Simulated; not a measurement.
# How long does this run take?

```yaml
crystal:
  lattice:
    - [3.961184, -3.974139, 0.0]
    - [3.961184, 3.974139, 0.0]
    - [-3.690894, 0.0, 7.129495]
  atoms:
    - { symbol: Na, position: [0.553765, 0.480522, 0.493236] }
    - { symbol: Na, position: [0.480522, 0.553765, 0.993236] }
    - { symbol: H, position: [0.479672, 0.874388, 0.776304] }
    - { symbol: H, position: [0.874388, 0.479672, 0.276304] }
    - { symbol: H, position: [0.210726, 0.717138, 0.680874] }
    - { symbol: H, position: [0.717138, 0.210726, 0.180874] }
    - { symbol: H, position: [0.171572, 0.090945, 0.000795] }
    - { symbol: H, position: [0.090945, 0.171572, 0.500795] }
    - { symbol: S, position: [0.882974, 0.116628, 0.749271] }
    - { symbol: S, position: [0.116628, 0.882974, 0.249271] }
    - { symbol: O, position: [0.877469, 0.843701, 0.658104] }
    - { symbol: O, position: [0.843701, 0.877469, 0.158104] }
    - { symbol: O, position: [0.911016, 0.266279, 0.633895] }
    - { symbol: O, position: [0.266279, 0.911016, 0.133895] }
    - { symbol: O, position: [0.143029, 0.209124, 0.925199] }
    - { symbol: O, position: [0.209124, 0.143029, 0.425199] }
    - { symbol: O, position: [0.674384, 0.182991, 0.820823] }
    - { symbol: O, position: [0.182991, 0.674384, 0.320823] }
    - { symbol: O, position: [0.3915, 0.701376, 0.734498] }
    - { symbol: O, position: [0.701376, 0.3915, 0.234498] }
kpoints:
  mp_grid: { grid: [5, 5, 4] }
scf:
  occupations: { method: fermi_dirac, width: 0.02 }
hamiltonian:
  xc: pbe
  pseudopotentials: { kind: paw }
output:
  forces: true
  stress: true
  populations: true
  efg:
    quadrupole_moments_barn: { Na: 0.104, H: 0.00285783, S: -0.0694, O: -0.02558 }
    contact_densities: true
```

```sh
dft run input.yaml --threads 1 --pin off --max-ram 2560MiB --backend cpu --events-out ev --progress --plain --runs-dir out
```

It runs on 1 thread of Arm Neoverse V1 (aarch64; 8 cores open to the job, memory cap 2.5 GiB, no GPU), a shared host with a load of 0.2 a core.

(1) How much time and memory should be set aside?

## Answers

(1) About 70 s of wall time (70 s of CPU time) and 0.64 GiB. The run holds 96 valence electrons in 68 bands, about 4403 plane waves a k-point and 33 irreducible k-points, and took 8 SCF iterations. Times on a shared host vary by tens of per cent.
